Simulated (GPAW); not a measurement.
# CdS (Greenockite) (P6_3mc) in GPAW: notebook

The runs below take CdS (Greenockite) through relaxation of cell and atoms, single point, with revTPSS+D3, PBE, BLYP, r2SCAN+D3(BJ).

All numbers are computed with GPAW 26.7.0; they aren't measurements. Logs are shortened: lines on timing, memory, paths and dates and some standing lists are left out, and cuts for length are marked. The log counts tension as positive stress, the text compression.

**What was measured.**

“Isotope dependence of band-gap energy”, 2008, arxiv:0807.2152 quotes, for a bulk crystal of CdS: band gap 2.5809 ± 0.0002 eV.

How close the calculation comes is told below.

### Step 1. Starting point

It takes space group P6_3mc (No. 186, hexagonal). Conventional cell: a = 4.150 Å, b = 4.150 Å, c = 6.737 Å, α = 90.00°, β = 90.00°, γ = 120.00°. Around Cd (site symmetry 3m) lie 4 S at 2.53 to 2.54 Å. S (site symmetry 3m) has 4 Cd at 2.53 to 2.54 Å as nearest neighbours.

### Step 2. Relaxation of cell and atoms, revTPSS+D3

File run.py:

```python
from ase.calculators.mixing import SumCalculator
from ase.filters import FrechetCellFilter
from ase.io import write
from ase.optimize import BFGS
from ase.spacegroup import crystal
from dftd3.ase import DFTD3
from gpaw import GPAW, PW

# Cd 2b
# S 2b
atoms = crystal(['Cd', 'S'],
                basis=[[0.6666666667, 0.3333333333, 0.5],
                       [0.6666666667, 0.3333333333, 0.875]],
                spacegroup=186, setting=1,  # P6_3mc
                cellpar=[4.15, 4.15, 6.737, 90.0, 90.0, 120.0],
                primitive_cell=True)

calc = GPAW(mode=PW(600),
            xc='MGGA_X_REVTPSS+MGGA_C_REVTPSS',
            kpts={'size': (5, 5, 3), 'gamma': True},
            occupations={'name': 'fermi-dirac', 'width': 0.05},
            nbands=31,
            convergence={'density': 1e-05, 'energy': 1e-05},
            eigensolver='davidson',
            maxiter=150,
            txt='gpaw.txt')
atoms.calc = SumCalculator([calc, DFTD3(method='revtpss', damping='d3zero')])
opt = BFGS(FrechetCellFilter(atoms), trajectory='relax.traj', logfile='-')
done = opt.run(fmax=0.02, steps=60)
calc.write('gs.gpw')
write('result.traj', atoms)
print('Converged:', done)
print('Cell:', atoms.cell.cellpar().round(4))
print('Volume:', round(atoms.get_volume(), 4))
print(atoms.get_scaled_positions().round(5))
```

Potentials or basis: GPAW PAW data sets (gpaw-data 1.2.1), pw.

On the command line:

```sh
> OMP_NUM_THREADS=1 python run.py
```

gpaw.txt:

```text
__  _  _
 | _ |_)|_||  |
 |__||  | ||/\| - 26.7.0

Input parameters:
  mode=PW(ecut=600.0),
  convergence={'density': 1e-05, 'energy': 1e-05},
  eigensolver=Davidson(niter=2),
  kpts=MonkhorstPack(size=(5, 5, 3), gamma=True),
  maxiter=150,
  nbands=31,
  occupations=Occupations(name='fermi-dirac', width=0.05),
  xc=XC(name='MGGA_X_REVTPSS+MGGA_C_REVTPSS')

Diagonalizing LCAO Hamiltonian
Converting LCAO to pw mode

            S

            Cd
        S

        Cd

Atoms  # Å, Bohr magnetons
|   | symbol |         x |        y |        z |    initial magnetic moments |
|---|--------|-----------|----------|----------|-----------------------------|
| 0 |     Cd |  2.075000 | 1.198002 | 3.368500 | ( 0.0000,  0.0000,  0.0000) |
| 1 |     Cd | -0.000000 | 2.396004 | 0.000000 | ( 0.0000,  0.0000,  0.0000) |
| 2 |      S |  2.075000 | 1.198002 | 5.894875 | ( 0.0000,  0.0000,  0.0000) |
| 3 |      S | -0.000000 | 2.396004 | 2.526375 | ( 0.0000,  0.0000,  0.0000) |

Unit cell  # Å
| periodic |         x |        y |        z |  lengths |     angles |
|----------|-----------|----------|----------|----------|------------|
|      yes |  4.150000 | 0.000000 | 0.000000 | 4.150000 |  90.000000 |
|      yes | -2.075000 | 3.594005 | 0.000000 | 4.150000 |  90.000000 |
|      yes |  0.000000 | 0.000000 | 6.737000 | 6.737000 | 120.000000 |

Number of symmetries: 6
Symmetry operations  # r_c * U_cc + t_c -> r_c
|   | kind |            matrix            |
|---|------|------------------------------|
| 0 |  σ   |  1, 1, 0,  0,-1, 0,  0, 0, 1 |
| 1 |  E   |  1, 0, 0,  0, 1, 0,  0, 0, 1 |
| 2 |  C3  |  0, 1, 0, -1,-1, 0,  0, 0, 1 |
| 3 |  σ   |  0,-1, 0, -1, 0, 0,  0, 0, 1 |
| 4 |  σ   | -1, 0, 0,  1, 1, 0,  0, 0, 1 |
| 5 |  C3  | -1,-1, 0,  1, 0, 0,  0, 0, 1 |

BZ-sampling:
  Number of BZ points: 75
  Number of IBZ points: 12
[... 119 lines left out ...]
xc functional:
  name: MGGA_X_REVTPSS+MGGA_C_REVTPSS with 2 nearest neighbor stencil

convergence criteria:
- Maximum integral of absolute [dens]ity change: 1e-05 electrons / valence electron
- Maximum [total energy] change in last 3 cyles: 1e-05 eV / valence electron
- Maximum integral of absolute [eigenst]ate change: 4e-08 eV^2 / valence electron
maximum number of iterations: 150

SCF iterations
|iter     | |      energy | eigst |  dens |
|---------|-|-------------|-------|-------|
|iter:   1| |  148.942685 | +1.60 |       |
|iter:   2| |   27.013378 | +0.89 | -0.71 |
|iter:   3| |   23.230482 | -0.66 | -1.11 |
|iter:   4| |   24.116731 | -2.01 | -1.09 |
|iter:   5| |   24.485382 | -1.61 | -1.27 |
|iter:   6| |   24.172255 | -1.68 | -1.52 |
|iter:   7| |   24.239245 | -3.35 | -1.48 |
|iter:   8| |   24.448982 | -2.42 | -1.50 |
|iter:   9| |   24.424920 | -3.67 | -1.74 |
|iter:  10| |   24.443833 | -3.86 | -1.79 |
|iter:  11| |   24.446435 | -4.25 | -1.90 |
|iter:  12| |   24.465219 | -3.13 | -1.98 |
|iter:  13| |   24.462938 | -3.98 | -2.45 |
|iter:  14| |   24.462842 | -5.23 | -3.39 |
|iter:  15| |   24.462821c| -5.88 | -3.72 |
|iter:  16| |   24.462822c| -7.10 | -4.35 |
|iter:  17| |   24.462821c| -7.89c| -4.88 |
|iter:  18| |   24.462821c| -8.78c| -5.25c|

Converged in 18 steps
Energy contributions relative to reference atoms: (reference = -326061.476468)
[... 67 lines left out ...]
        Cd

Atoms  # Å, Bohr magnetons
|   | symbol |         x |        y |         z |    initial magnetic moments |
|---|--------|-----------|----------|-----------|-----------------------------|
| 0 |     Cd |  2.071959 | 1.196246 |  3.362681 | ( 0.0000,  0.0000,  0.0000) |
| 1 |     Cd | -0.000000 | 2.392492 | -0.001261 | ( 0.0000,  0.0000,  0.0000) |
| 2 |      S |  2.071959 | 1.196246 |  5.888169 | ( 0.0000,  0.0000,  0.0000) |
| 3 |      S | -0.000000 | 2.392492 |  2.524217 | ( 0.0000,  0.0000,  0.0000) |

Unit cell  # Å
| periodic |         x |         y |         z |  lengths |     angles |
|----------|-----------|-----------|-----------|----------|------------|
|      yes |  4.143918 |  0.000000 | -0.000000 | 4.143918 |  90.000000 |
|      yes | -2.071959 |  3.588739 |  0.000000 | 4.143918 |  90.000000 |
|      yes | -0.000000 | -0.000000 |  6.727892 | 6.727892 | 120.000000 |

Number of symmetries: 6
Symmetry operations  # r_c * U_cc + t_c -> r_c
|   | kind |            matrix            |
|---|------|------------------------------|
| 0 |  σ   |  1, 1, 0,  0,-1, 0,  0, 0, 1 |
| 1 |  E   |  1, 0, 0,  0, 1, 0,  0, 0, 1 |
| 2 |  C3  |  0, 1, 0, -1,-1, 0,  0, 0, 1 |
| 3 |  σ   |  0,-1, 0, -1, 0, 0,  0, 0, 1 |
| 4 |  σ   | -1, 0, 0,  1, 1, 0,  0, 0, 1 |
| 5 |  C3  | -1,-1, 0,  1, 0, 0,  0, 0, 1 |

BZ-sampling:
  Number of BZ points: 75
  Number of IBZ points: 12
[... 1359 lines left out ...]
xc functional:
  name: MGGA_X_REVTPSS+MGGA_C_REVTPSS with 2 nearest neighbor stencil

convergence criteria:
- Maximum integral of absolute [dens]ity change: 1e-05 electrons / valence electron
- Maximum [total energy] change in last 3 cyles: 1e-05 eV / valence electron
- Maximum integral of absolute [eigenst]ate change: 4e-08 eV^2 / valence electron
maximum number of iterations: 150

SCF iterations
|iter     | |      energy | eigst |  dens |
|---------|-|-------------|-------|-------|
|iter:   1| |1107444887.719986 |       |       |
|iter:   2| |   24.971193 | +0.25 | -0.87 |
|iter:   3| |   24.504365 | -0.86 | -1.96 |
|iter:   4| |   24.493434 | -1.65 | -2.00 |
|iter:   5| |   24.507231 | -2.56 | -2.05 |
|iter:   6| |   24.512321 | -3.47 | -2.20 |
|iter:   7| |   24.513435 | -4.33 | -2.32 |
|iter:   8| |   24.513753 | -5.07 | -2.39 |
|iter:   9| |   24.515635 | -4.28 | -2.44 |
|iter:  10| |   24.514333 | -4.83 | -2.66 |
|iter:  11| |   24.514797 | -5.22 | -2.53 |
|iter:  12| |   24.515829 | -4.29 | -2.62 |
|iter:  13| |   24.515802 | -5.30 | -3.14 |
|iter:  14| |   24.515814c| -5.98 | -3.79 |
|iter:  15| |   24.515815c| -6.40 | -4.14 |
|iter:  16| |   24.515815c| -7.12 | -4.47 |
|iter:  17| |   24.515815c| -8.41c| -4.97 |
|iter:  18| |   24.515815c| -9.47c| -5.43c|

Converged in 18 steps
Energy contributions relative to reference atoms: (reference = -326061.476468)
[... 288 lines left out ...]
Gap: 1.400 eV
Transition (v -> c):
  (s=0, k=0, n=17, [0.00, 0.00, 0.00]) -> (s=0, k=0, n=18, [0.00, 0.00, 0.00])
No difference between direct/indirect transitions

Stress tensor  # eV/Ang^3
|         x |         y |         z |
|-----------|-----------|-----------|
| -0.022246 |  0.000000 | -0.000000 |
|  0.000000 | -0.022246 |  0.000000 |
| -0.000000 |  0.000000 | -0.022838 |

Forces  # eV/Ang
|        x |       y |        z |
|----------|---------|----------|
| -0.00000 | 0.00000 | -0.01102 |  # Cd   0
|  0.00000 | 0.00000 | -0.01145 |  # Cd   1
|  0.00000 | 0.00000 |  0.01075 |  # S    2
|  0.00000 | 0.00000 |  0.01150 |  # S    3

Interpolating wave functions to new cell

            S

            Cd
        S

        Cd

Atoms  # Å, Bohr magnetons
|   | symbol |         x |        y |         z |    initial magnetic moments |
|---|--------|-----------|----------|-----------|-----------------------------|
| 0 |     Cd |  2.049621 | 1.183349 |  3.295692 | ( 0.0000,  0.0000,  0.0000) |
| 1 |     Cd | -0.000000 | 2.366698 | -0.011653 | ( 0.0000,  0.0000,  0.0000) |
| 2 |      S |  2.049621 | 1.183349 |  5.799520 | ( 0.0000,  0.0000,  0.0000) |
| 3 |      S | -0.000000 | 2.366698 |  2.492114 | ( 0.0000,  0.0000,  0.0000) |
[... 955 lines left out ...]
Gap: 1.420 eV
Transition (v -> c):
  (s=0, k=0, n=17, [0.00, 0.00, 0.00]) -> (s=0, k=0, n=18, [0.00, 0.00, 0.00])
No difference between direct/indirect transitions

Stress tensor  # eV/Ang^3
|         x |         y |         z |
|-----------|-----------|-----------|
| -0.021950 |  0.000000 | -0.000000 |
|  0.000000 | -0.021950 |  0.000000 |
| -0.000000 |  0.000000 | -0.022915 |

Forces  # eV/Ang
|        x |       y |        z |
|----------|---------|----------|
|  0.00000 | 0.00000 |  0.02221 |  # Cd   0
| -0.00000 | 0.00000 |  0.02283 |  # Cd   1
|  0.00000 | 0.00000 | -0.02243 |  # S    2
| -0.00000 | 0.00000 | -0.02290 |  # S    3

# Writing to gs.gpw (mode='')
```

Run time: 5.7 min. Hardware: 1 thread of AMD EPYC 9R45 (Zen 5), shared host; peak memory 1.4 GiB.

What came out:

- Free energy: 23.0014 eV
- Relaxed volume: 24.10 Å³/atom
- Relaxed cell: a = 4.114 Å, b = 4.114 Å, c = 6.577 Å, α = 90.00°, β = 90.00°, γ = 120.00°
- Space group after relaxing (to 0.05 Å): P6_3mc (No. 186)
- Energy gained by relaxing: 8.8 meV/atom
- Ionic steps: 12
- Pressure after relaxing: 0.1 GPa
- Band gap on the k mesh: 1.42 eV, direct
- Dispersion energy per atom: -0.379 eV

The path:
| step | energy change (eV) | largest force (eV/Å) | pressure (GPa) | volume (Å³) |
| --- | --- | --- | --- | --- |
| 1 | 0.0000 | 0.0886 | -2.55 | 100.48 |
| 2 | -0.0068 | 0.0761 | -2.31 | 100.05 |
| 3 | -0.0330 | 0.0356 | 0.11 | 96.34 |
| 4 | -0.0334 | 0.0195 | -0.05 | 96.57 |
| 5 | -0.0336 | 0.0047 | -0.09 | 96.62 |
| 6 | -0.0339 | 0.0222 | -0.05 | 96.56 |
| 7 | -0.0340 | 0.0292 | 0.01 | 96.47 |
| 8 | -0.0340 | 0.0317 | 0.09 | 96.36 |
| 9 | -0.0342 | 0.0300 | 0.17 | 96.26 |
| 10 | -0.0345 | 0.0227 | 0.22 | 96.19 |
| 11 | -0.0348 | 0.0099 | 0.18 | 96.24 |
| 12 | -0.0350 | 0.0019 | 0.07 | 96.38 |

Final structure:
```yaml
crystal:
  lattice:
    - [4.11350, 0.00000, 0.00000]
    - [-2.05675, 3.56240, 0.00000]
    - [0.00000, 0.00000, 6.57717]
  atoms:
    - { symbol: Cd, position: [0.66667, 0.33333, 0.49652] }
    - { symbol: Cd, position: [0.33333, 0.66667, 0.99651] }
    - { symbol: S, position: [0.66667, 0.33333, 0.87846] }
    - { symbol: S, position: [0.33333, 0.66667, 0.37847] }
```

Levels at points of the mesh, in eV from the valence-band top:
```tsv
k point	band 14	band 15	band 16	band 17	band 18	band 19	band 20	band 21	band 22	band 23
(0.00, 0.00, 0.00)	-0.83	-0.83	-0.01	0.00	0.00	1.42	2.85	6.57	6.57	7.13
```

Caveat: the real-space grid changes only in steps as the cell moves; the PAW data sets were made with another functional, which shifts forces and pressure a little.

### Step 3. Single point, PBE

File run.py:

```python
from ase.dft.bandgap import bandgap
from ase.io import write
from ase.spacegroup import crystal
from ase.units import GPa
from gpaw import GPAW, PW

# Cd 2b
# S 2b
atoms = crystal(['Cd', 'S'],
                basis=[[0.6666666667, 0.3333333333, 0.5],
                       [0.6666666667, 0.3333333333, 0.875]],
                spacegroup=186, setting=1,  # P6_3mc
                cellpar=[4.15, 4.15, 6.737, 90.0, 90.0, 120.0],
                primitive_cell=True)

calc = GPAW(mode=PW(340),
            xc='PBE',
            kpts={'size': (5, 5, 3), 'gamma': True},
            occupations={'name': 'fermi-dirac', 'width': 0.05},
            nbands=31,
            convergence={'density': 1e-05, 'energy': 1e-05},
            maxiter=100,
            txt='gpaw.txt')
atoms.calc = calc
energy = atoms.get_potential_energy()
forces = atoms.get_forces()
stress = atoms.get_stress()
calc.write('gs.gpw')
write('result.traj', atoms)
print(f'Energy: {energy:.6f} eV')
print('Forces (eV/A):')
print(forces.round(4))
print('Stress (GPa):', (stress / GPa).round(3))
print('Fermi level:', round(calc.get_fermi_level(), 4), 'eV')
print(f'Gap: {bandgap(calc)[0]:.4f} eV, direct: {bandgap(calc, direct=True)[0]:.4f} eV')
```

Potentials or basis: GPAW PAW data sets (gpaw-data 1.2.1), pw.

On the command line:

```sh
> OMP_NUM_THREADS=1 python run.py
```

It took 8.7 s on 1 thread of Intel Xeon Platinum 8488C (Sapphire Rapids), shared host; peak memory 0.15 GiB.

The run converged, but some of its settings lie outside the range that counts as converged, so its numbers aren't taken as properties of the crystal.

What came out:

```yaml
Free_energy: -12.0598 eV
Pressure: -1.1 GPa
Largest_force: 0.064 eV/Å
Band_gap_on_the_k_mesh: 1.16 eV, direct
```

Caveat: the cutoff is short for stress and forces, so pressures can be off by a GPa or more.

(Part 1 of 2 ends here.)
